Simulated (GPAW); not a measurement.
CaO:

```xyz
2
Lattice="0.0000 2.4036 2.4036 2.4036 0.0000 2.4036 2.4036 2.4036 0.0000" Properties=species:S:1:pos:R:3 pbc="T T T"
Ca    0.0000    0.0000    0.0000
O     2.4036    2.4036    2.4036
```

The cell is a database's computed one.

| Item | Value |
| --- | --- |
| Program | GPAW 26.7.0 |
| Task | relaxation of cell and atoms |
| Functional | LDA |
| Potentials or basis | the program's PAW data sets (release 1.2.1) made for this functional |
| Cutoff | 800 eV |
| Basis | pw |
| k mesh | 10 × 10 × 10 |
| Occupations | fermi-dirac, width 0.05 eV |
| Spin | no spin polarisation |

At the start: pressure -6.3 GPa; volume 13.89 Å³/atom.

Question: Where does the relaxation end?

Answer: Over 4 steps the energy falls by 14.9 meV/atom and the volume is 13.14 Å³/atom (-5.4 %); space group Fm-3m (No. 225, to 0.05 Å).

Step by step:
| step | energy change (eV) | largest force (eV/Å) | pressure (GPa) | volume (Å³) |
| --- | --- | --- | --- | --- |
| 1 | 0.0000 | 0.0000 | -6.29 | 27.77 |
| 2 | -0.0113 | 0.0000 | -5.09 | 27.45 |
| 3 | -0.0297 | 0.0000 | 0.39 | 26.19 |
| 4 | -0.0298 | 0.0000 | -0.02 | 26.28 |

Final structure:
```
Ca O
1.0
     0.00000    2.35969    2.35969
     2.35969    0.00000    2.35969
     2.35969    2.35969    0.00000
Ca O
1 1
Direct
  0.00000 0.00000 0.00000
  0.50000 0.50000 0.50000
```

Caveat: the real-space grid changes only in steps as the cell moves.

The LDA cell relaxation behind this (2 atoms in its input) needed 81 s (wall time) on one thread of Arm Neoverse V1. The host was shared, so the time is rough.
